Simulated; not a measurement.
CuS:

```xyz
2
Lattice="0.0000 2.4399 2.4399 2.4399 0.0000 2.4399 2.4399 2.4399 0.0000" Properties=species:S:1:pos:R:3 pbc="T T T"
Cu    0.0000    0.0000    0.0000
S     2.4399    2.4399    2.4399
```

Measurements of this composition are mostly on another form, of space group No. 194.

```yaml
Program: an electronic-structure code
Task: relaxation of cell and atoms
Functional: LDA
Potentials_or_basis: all-electron LAPW, scalar-relativistic
Basis_error_allowed: 0.001 eV/atom
k_mesh: 9 × 9 × 9
Occupations: fermi-dirac, width 0.05 eV
Spin: no spin polarisation
```

At the start: volume 14.53 Å³/atom.

Task: How do energy, volume and symmetry change on relaxing?

Result: Over 5 steps the energy falls by 32.2 meV/atom and the volume is 13.44 Å³/atom (-7.5 %); space group Fm-3m (No. 225, to 0.05 Å).

The path:
```
step  energy change (eV)  largest force (eV/Å)  volume (Å³)
   1              0.0000                0.0000        29.05
   2             -0.0545                0.0000        27.69
   3             -0.0641                0.0000        26.75
   4             -0.0644                0.0000        26.88
   5             -0.0644                0.0000        26.88
```

Final structure:
```yaml
crystal:
  lattice:
    - [0.00000, 2.37758, 2.37758]
    - [2.37758, 0.00000, 2.37758]
    - [2.37758, 2.37758, 0.00000]
  atoms:
    - { symbol: Cu, position: [0.00000, 0.00000, 0.00000] }
    - { symbol: S, position: [0.50000, 0.50000, 0.50000] }
```

Caveat: the run has no spin polarisation.

Timing: the LDA cell relaxation behind this (2 atoms in its input) needed 22 s on one thread of Arm Neoverse V2, with a peak memory of 0.29 GiB. The command was `dft run input.yaml --threads 1 --pin off --max-ram 3072MiB --backend cpu --events-out ev --progress --plain --runs-dir out`. The host was shared, and the program was a development build.
